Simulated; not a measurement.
How the vibrations of Rh change with volume

Method: DFT PBE, scalar-relativistic, plane waves, PAW. Plane waves to 420 eV; Γ-centred k mesh 20×20×20; Fermi-Dirac smearing of 0.15 eV. No spin polarisation. Phonons by linear response, acoustic sum rule imposed.

Relaxed structure:
```yaml
crystal:
  lattice:
    - [0.00000, 1.91755, 1.91755]
    - [1.91755, 0.00000, 1.91755]
    - [1.91755, 1.91755, 0.00000]
  atoms:
    - { symbol: Rh, position: [0.00000, 0.00000, 0.00000] }
```

In a metal, frequencies depend on the k mesh and the smearing, soft modes most.

Cells at 0.98 and 1.02 times the equilibrium volume were relaxed in shape and atoms as far as symmetry leaves them free; γ = −d ln ν / d ln V, modes matched by rank. Linear response on a 2×2×2 q mesh; q in fractions of the reciprocal vectors.

Question: Give the frequencies (cm⁻¹) at the three volumes and the mode Grüneisen parameters.

Answer:
| q | 0.98 V | V | 1.02 V | γ | degeneracy |
| --- | --- | --- | --- | --- | --- |
| 0.00 0.00 -0.50 | 135 | 130 | 125 | 2.00 | 2 |
| 0.00 0.00 -0.50 | 243 | 229 | 216 | 2.87 | 1 |
| 0.00 -0.50 -0.50 | 182 | 173 | 165 | 2.36 | 2 |
| 0.00 -0.50 -0.50 | 230 | 216 | 204 | 2.97 | 1 |

Question: What pressures hold the two strained cells, and what bulk modulus follows?

Answer: 5.34 GPa at 0.98 V and -4.72 GPa at 1.02 V, so B = −dP/d ln V ≈ 251 GPa.

Cost: 6 runs of about 2.5 core-minutes in all, on Intel Xeon 6975P-C (Granite Rapids) (shared hosts).